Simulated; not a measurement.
Two runs on Sr₂Fe₂S₂OF₂

Structure: COD 4107934, as refined from experiment and not relaxed.

First run: DFT, PBE, all-electron PAW with datasets made for the crystal, scalar-relativistic.

Command: `dft run input.yaml --threads 4 --pin off --max-ram 16384MiB --backend cpu --events-out ev --progress --plain --runs-dir out` The run took 2.9 min on 4 threads of AMD EPYC 9R14 (Zen 4), with other jobs on the host, peak memory 8.1 GiB.

```yaml
crystal:
  lattice:
    - [-2.02, 2.02, 8.999]
    - [2.02, -2.02, 8.999]
    - [2.02, 2.02, -8.999]
  atoms:
    - { symbol: Sr, position: [0.671, 0.671, 0.0] }
    - { symbol: Sr, position: [0.329, 0.329, 0.0] }
    - { symbol: Fe, position: [0.0, 0.5, 0.5], spin: 3.0 }
    - { symbol: Fe, position: [0.5, 0.0, 0.5], spin: 3.0 }
    - { symbol: S, position: [0.09381, 0.09381, 0.0] }
    - { symbol: S, position: [0.90619, 0.90619, 0.0] }
    - { symbol: O, position: [0.5, 0.5, 0.0] }
    - { symbol: F, position: [0.25, 0.75, 0.5] }
    - { symbol: F, position: [0.75, 0.25, 0.5] }
magnetization:
  spin_polarized: true
kpoints:
  mp_grid: { grid: [10, 10, 10] }
  band_path:
    path:
      - [0.0, 0.0, 0.0]
      - [0.0, 0.0, 0.5]
      - [0.25, 0.25, 0.25]
      - [0.0, 0.5, 0.0]
      - [0.0, 0.0, 0.0]
      - [0.5, 0.5, -0.5]
      - [0.2625966263, 0.7374033737, -0.2625966263]
      - [-0.2625966263, 0.2625966263, 0.2625966263]
      - [0.0, 0.0, 0.0]
    npoints: 8
scf:
  occupations: { method: fermi_dirac, width: 0.03 }
hamiltonian:
  xc: pbe
  pseudopotentials: { kind: all_electron, datasets: crystal }
output:
  forces: true
  stress: true
  eigenvalues: true
  efg: { contact_densities: true }
```

Result: converged; pressure 0.26 GPa; largest force 0.176 eV/Å; moment 7.86 μB; 13 SCF iterations.

Semilocal functionals without U often leave such compounds metallic or with too small a gap, and the real magnetic order may differ.

The input is then changed:

```diff
@@ -17,5 +17,5 @@
   spin_polarized: true
 kpoints:
-  mp_grid: { grid: [10, 10, 10] }
+  mp_grid: { grid: [7, 7, 7] }
   band_path:
     path:
```

(1) What does the second run give?

Answers

(1) It converged; energy at zero smearing +0.3 meV/atom from the first run; pressure 0.33 GPa; largest force 0.170 eV/Å; moment 7.90 μB; 14 SCF iterations.
